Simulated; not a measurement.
# HfH2 under pressure: fit and missing row

HfH2, I4/mmm, a = 3.491 Å, c = 4.308 Å. The structure is a COD entry; whether it is the stable form wasn't checked. The program: PBE, PAW, 420 eV, Γ-centred 16×16×16 mesh on 3 atoms, Gaussian smearing 0.10 eV; no spin polarisation. Cell and atoms are relaxed at each pressure, and no other structure is tried, so the rows at high pressure may lie past a change of phase.

```tsv
V (Å³/atom)	P (GPa)
6.231	89.97
6.959	49.98
7.640	25.00
?	12.01
8.520	4.06
8.692	1.00
8.752	-0.01
8.814	-1.01
```

Q: Take V0 = 8.752 Å³/atom, count pressures from its P0 = -0.01 GPa, fit the third-order Birch–Murnaghan form to the other rows, and predict the missing volume.

A: With the Eulerian strain f = ½[(V0/V)^(2/3) − 1] and y = (P − P0)/[3f(1 + 2f)^(5/2)], the form is the line y = B0 + 1.5 B0 (B0′ − 4) f. Rows (f, y): 0.12710, 134.0; 0.08256, 137.7; 0.04741, 140.2; 0.00904, 143.5; 0.00230, 144.7; -0.00235, 143.5. Means f = 0.04434, y = 140.60; Σ(Δf)² = 0.01351, ΣΔfΔy = -1.068; the slope is their ratio. y = 144.1 − 79.07 f GPa, so B0 = 144.1 GPa and B0′ = 4 + 2 × (-79.07)/(3 × 144.1) = 3.63. P = 12.01 GPa is met at f = 0.02496 (y = 142.13), so V = V0 (1 + 2f)^(−3/2) = 8.135 Å³/atom. The run gave 8.135 Å³/atom, the same to the digits shown.

The mesh isn't the same in all rows (16×16×16, 18×18×18). Spin–orbit coupling is left out, which can shift energies with elements as heavy as these.

Cost: 8 of the runs behind this (inputs of 3 atoms) took 27 to 68 s of wall time each (median 43 s), on one thread of Arm Neoverse V1 (where recorded). For example: PBE cell relaxation, 50 s. Some hosts were shared, so the times are rough. The program was a development build.
